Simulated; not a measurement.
## InPt3: levels along high-symmetry lines

```yaml
crystal:
  lattice:
    - [4.01861, 0.00000, 0.00000]
    - [0.00000, 4.01861, 0.00000]
    - [0.00000, 0.00000, 4.01861]
  atoms:
    - { symbol: In, position: [0.00000, 0.00000, 0.00000] }
    - { symbol: Pt, position: [0.00000, 0.50000, 0.50000] }
    - { symbol: Pt, position: [0.50000, 0.00000, 0.50000] }
    - { symbol: Pt, position: [0.50000, 0.50000, 0.00000] }
```

Atoms are numbered in the order listed.

The cell is the one relaxed in the Materials Project (mp-20516), not relaxed further here; entries there can be hypothetical.

Spin polarisation is left out, and whether a magnetic state lies lower isn't shown here.

Spin–orbit coupling is left out, though it moves levels of the heavy atoms by tenths of an eV or more.

Level of theory: DFT, r2SCAN, all-electron LAPW, scalar-relativistic.

Sampling and basis: a Γ-centred 10×10×10 k mesh, Fermi–Dirac smearing of 0.08 eV, basis error target 1 meV/atom, no spin polarisation.

Points in fractions of the reciprocal vectors of this cell: Γ (0, 0, 0), X (0, 0.5, 0), M (0.5, 0.5, 0), R (0.5, 0.5, 0.5). The path joins them by straight lines in the order Γ–X–M–Γ–R–X–R–M; legs that retrace an earlier one aren't tabulated. Energies are in eV from the Fermi level.

Problem. Metal or insulator at this level of theory?

Solution. No gap opens: metallic or semimetallic.

Problem. Tabulate bands 70 to 76, counted from the lowest band of the run, along the path.

Solution. 
```
k (1/Å)  point  band 70  band 71  band 72  band 73  band 74  band 75  band 76
   0.00      Γ    -0.05     0.46     0.46     0.46     0.51     0.51     0.51
   0.20           -0.38    -0.38    -0.29    -0.22     0.51     1.62     1.62
   0.39           -1.13    -1.13    -1.06    -0.63     0.51     3.04     3.04
   0.59           -1.78    -1.78    -1.56    -0.83     0.51     4.57     4.63
   0.78      X    -2.07    -2.07    -1.98    -0.85     0.51     4.35     6.08
   0.98           -1.95    -1.90    -1.58    -0.93     0.18     3.69     4.55
   1.17           -1.90    -1.80    -1.15    -1.01    -0.54     2.59     2.74
   1.37           -2.16    -1.72    -1.62    -1.24    -0.63     1.76     1.80
   1.56      M    -2.44    -1.90    -1.70    -1.55    -0.53     1.54     1.54
   1.84           -1.97    -1.77    -1.58    -1.04    -0.57     1.56     2.39
   2.12           -1.59    -1.32    -1.13    -0.27    -0.19     1.57     4.46
   2.39           -1.07    -0.61    -0.36     0.23     0.30     1.37     2.25
   2.67      Γ    -0.05     0.46     0.46     0.46     0.51     0.51     0.51
   3.01           -1.18    -1.18    -0.66     0.31     0.60     1.80     1.80
   3.35           -1.85    -1.66    -1.66     0.17     0.55     1.98     1.98
   3.68           -1.99    -1.35    -1.35     0.08     0.09     0.92     0.92
   4.02      R    -1.86    -1.63    -1.63    -0.11     0.05     0.05     0.05
   4.30           -1.84    -1.21    -1.12    -0.58    -0.02     0.83     0.83
   4.58           -1.70    -1.44    -1.41    -1.06    -0.18     2.62     2.88
   4.85           -1.94    -1.85    -1.45    -1.06    -0.01     3.68     4.70
   5.13      X    -2.07    -2.07    -1.98    -0.85     0.51     4.35     6.08
   6.23      R    -1.86    -1.63    -1.63    -0.11     0.05     0.05     0.05
   6.43           -1.56    -1.56    -1.08    -0.51    -0.12     0.41     0.41
   6.63           -1.74    -1.66    -1.23    -0.72    -0.58     1.06     1.06
   6.82           -2.16    -1.73    -1.69    -1.17    -0.57     1.44     1.44
   7.02      M    -2.44    -1.90    -1.70    -1.55    -0.53     1.54     1.54
```

The run behind this (4 atoms in its input) needed 93 s (wall time) on one thread (processor not recorded). Launch command: `dft run input.yaml --threads 1 --pin off --max-ram 4096MiB --backend cpu --events-out ev --progress --plain --runs-dir out`. The program was a development build.
